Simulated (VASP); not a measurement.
# Mg3Ti (Pmm2) in VASP: single point with RPBE

Aim: the single point of Mg3Ti with RPBE.

Program: VASP 6.6.1. These are calculated values, not measurements. Logs are shortened: lines on timing, memory, paths and dates and some standing lists are left out, and cuts for length are marked.

### Step 1. Starting point

Symmetry: Pmm2, No. 25, orthorhombic system. Conventional cell: a = 3.067 Å, b = 5.050 Å, c = 5.475 Å, α = 90.00°, β = 90.00°, γ = 90.00°. Ti (site symmetry mm2) has 2 Ti at 3.07 Å and 10 Mg at 3.07 to 3.15 Å as nearest neighbours. Mg (site symmetry mm2) is surrounded by 10 Mg at 3.03 to 3.25 Å and 2 Ti at 3.08 Å. Mg (site symmetry mm2) has 8 Mg at 3.03 to 3.25 Å and 4 Ti at 3.07 Å as nearest neighbours. Mg (site symmetry mm2) is surrounded by 8 Mg at 3.07 to 3.14 Å and 4 Ti at 3.12 to 3.15 Å.

The cell comes from a database or a generator and needn't be the stable form of this composition.

### Step 2. Single point, RPBE

File run.py:

```python
from ase import Atoms
from ase.calculators.vasp import Vasp
from ase.dft.bandgap import bandgap

atoms = Atoms(
    ['Ti', 'Mg', 'Mg', 'Mg'],
    cell=[[3.067404, 0.0, 0.0], [0.0, 5.049574, 0.0], [0.0, 0.0, 5.474637]],
    scaled_positions=[[0.5, 0.0, 0.167295], [0.5, 0.5, 0.845957], [0.0, 0.5, 0.323003], [0.0, 0.0, 0.663745]],
    pbc=True,
)
calc = Vasp(
    directory='calc',
    xc='rpbe',
    pp='PBE',
    setups='recommended',
    prec='Accurate',
    encut=520,
    ediff=1e-06,
    ismear=0,
    sigma=0.02,
    lreal=False,
    lasph=True,
    nelm=80,
    algo='Fast',
    isif=2,
    lwave=False,
    lcharg=False,
    kpts=[9, 5, 5],
    gamma=True,
)
atoms.calc = calc

print('energy (eV):', atoms.get_potential_energy())
print('free energy (eV):', atoms.get_potential_energy(force_consistent=True))
print('forces (eV/A):')
print(atoms.get_forces())
print('stress (eV/A^3, Voigt):', atoms.get_stress())
print('Fermi level (eV):', calc.get_fermi_level())
gap, top, bottom = bandgap(calc)
print('band gap (eV):', gap, 'from (spin, k, band)', top, 'to', bottom)
```

Potentials or basis: VASP PAW PBE potentials, release 64 (Ti_sv, Mg).

Started as:

```console
$ python run.py
```

The program printed:

```text
energy (eV): -10.68889131
free energy (eV): -10.68999538
forces (eV/A):
[[ 0.          0.         -0.02606928]
 [ 0.          0.         -0.00240781]
 [ 0.          0.          0.06637994]
 [ 0.          0.         -0.03790285]]
stress (eV/A^3, Voigt): [-0.00820022 -0.0006454  -0.01133342 -0.         -0.         -0.        ]
Fermi level (eV): 3.80371548
band gap (eV): 0.0 from (spin, k, band) (None, None, None) to (None, None, None)
```

OUTCAR:

```text
ENCUT = 520.000000
   EDIFF = 1.00e-06
   GGA = RP
   PREC = Accurate
   ISIF = 2
   ISMEAR = 0
   NELM = 80
   LASPH = .TRUE.
   LREAL = .FALSE.

 ion  position               nearest neighbor table
   1  0.500  0.000  0.167-   3 3.07   3 3.07   3 3.07   3 3.07   2 3.08   2 3.08   4 3.12   4 3.12
                             4 3.15   4 3.15
   2  0.500  0.500  0.846-   3 3.03   3 3.03   1 3.08   1 3.08   4 3.12   4 3.12   4 3.12   4 3.12
                             3 3.25   3 3.25
   3  0.000  0.500  0.323-   2 3.03   2 3.03   1 3.07   1 3.07   1 3.07   1 3.07   4 3.14   4 3.14
                             2 3.25   2 3.25
   4  0.000  0.000  0.664-   2 3.12   2 3.12   2 3.12   2 3.12   1 3.12   1 3.12   3 3.14   3 3.14
                             1 3.15   1 3.15

  LATTYP: Found a simple orthorhombic cell.
 ALAT       =     3.0674040000
 B/A-ratio  =     1.6462044126
 C/A-ratio  =     1.7847785945

  Lattice vectors:

 A1 = (   3.0674040000,   0.0000000000,   0.0000000000)
 A2 = (   0.0000000000,   5.0495740000,   0.0000000000)
 A3 = (   0.0000000000,   0.0000000000,   5.4746370000)

Analysis of symmetry for initial positions (statically):
=====================================================================
 Subroutine PRICEL returns:
 Original cell was already a primitive cell.

 Routine SETGRP: Setting up the symmetry group for a
 simple orthorhombic supercell.

 Subroutine GETGRP returns: Found  4 space group operations
 (whereof  4 operations were pure point group operations)
 out of a pool of  8 trial point group operations.

The static configuration has the point symmetry C_2v.

Analysis of symmetry for dynamics (positions and initial velocities):
=====================================================================
 Subroutine PRICEL returns:
 Original cell was already a primitive cell.

 Routine SETGRP: Setting up the symmetry group for a
 simple orthorhombic supercell.

[... 153 lines left out ...]
  ext. energy  EPLUGINS =         0.00000000
  ---------------------------------------------------
  free energy    TOTEN  =       -10.68999538 eV

  energy without entropy =      -10.68778724  energy(sigma->0) =      -10.68889131

 E-fermi :   3.8037     XC(G=0):  -9.0896

 val. band max:        3.8035288542   @ k =   0.3333   0.4000   0.0000
 cond. band min:       3.8081235181   @ k =   0.0000   0.4000   0.2000
 fundamental gap:      0.0045946639
 Fermi energy:         3.8037154797

 k-point     1 :       0.0000    0.0000    0.0000
  band No.  band energies     occupation
      1     -53.5061      2.00000
      2     -29.7428      2.00000
      3     -29.7084      2.00000
      4     -29.4739      2.00000
      5      -2.9226      2.00000
      6       1.2976      2.00000
      7       2.0952      2.00000
      8       2.5637      2.00000
      9       2.6276      2.00000
     10       3.6925      2.00000
     11       4.1420      0.00000
     12       5.4924      0.00000
     13       5.5220      0.00000
[... 354 lines left out ...]
  band No.  band energies     occupation
      1     -53.4911      2.00000
      2     -29.7271      2.00000
      3     -29.6925      2.00000
      4     -29.6247      2.00000
      5      -0.7323      2.00000
      6       1.7765      2.00000
      7       2.4480      2.00000
      8       3.4354      2.00000
      9       3.5641      2.00000
     10       3.8108      0.61529
     11       4.5260      0.00000
     12       5.1095      0.00000
     13       5.7202      0.00000

 [... further k-points ...]
[... 5 lines left out ...]
  --------------------------------------------------------------------------------------
  -------------------------------------------------------------------------------------
  Total        0.6953546      0.0547278      0.9610409      0.0000000      0.0000000      0.0000000
  in kB       13.1381991      1.0340400     18.1581423      0.0000000      0.0000000      0.0000000
  external PRESSURE =      10.7767938 kB  Pullay stress =       0.0000000 kB

 VOLUME and BASIS-vectors are now :
 -----------------------------------------------------------------------------
  energy-cutoff  :      520.00
  volume of cell :       84.80
      direct lattice vectors                 reciprocal lattice vectors
     3.067404000  0.000000000  0.000000000     0.326008573  0.000000000  0.000000000
     0.000000000  5.049574000  0.000000000     0.000000000  0.198036508  0.000000000
     0.000000000  0.000000000  5.474637000     0.000000000  0.000000000  0.182660512

 POSITION                                       TOTAL-FORCE (eV/Angst)
 -----------------------------------------------------------------------------------
      1.53370      0.00000      0.91588         0.000000      0.000000     -0.026069
      1.53370      2.52479      4.63131         0.000000      0.000000     -0.002408
      0.00000      2.52479      1.76832         0.000000      0.000000      0.066380
      0.00000      0.00000      3.63376         0.000000      0.000000     -0.037903
 -----------------------------------------------------------------------------------
    total drift:                                0.000000      0.000000      0.000943

  FREE ENERGIE OF THE ION-ELECTRON SYSTEM (eV)
  ---------------------------------------------------
  free  energy   TOTEN  =       -10.6899953807 eV

  energy  without entropy=      -10.6877872391  energy(sigma->0) =      -10.68889131
```

INCAR:

```text
ENCUT = 520.000000
SIGMA = 0.020000
EDIFF = 1.00e-06
ALGO = Fast
GGA = RP
PREC = Accurate
ISIF = 2
ISMEAR = 0
NELM = 80
LASPH = .TRUE.
LCHARG = .FALSE.
LWAVE = .FALSE.
LREAL = .FALSE.
```

It took 53 s on 1 thread of Intel Xeon 6975P-C (Granite Rapids), shared host; peak memory 0.22 GiB.

What came out:

- Free energy: -10.6900 eV
- Pressure: 1.1 GPa
- Largest force: 0.066 eV/Å
- Band gap on the k mesh: none (metal or under the smearing width)

Forces in eV/Å, atoms in the order of the input:
```
Ti   0.000  0.000 -0.026
Mg   0.000  0.000 -0.002
Mg   0.000  0.000  0.066
Mg   0.000  0.000 -0.038
```

Caveat: the PAW data sets were made with another functional, which shifts forces and pressure a little.
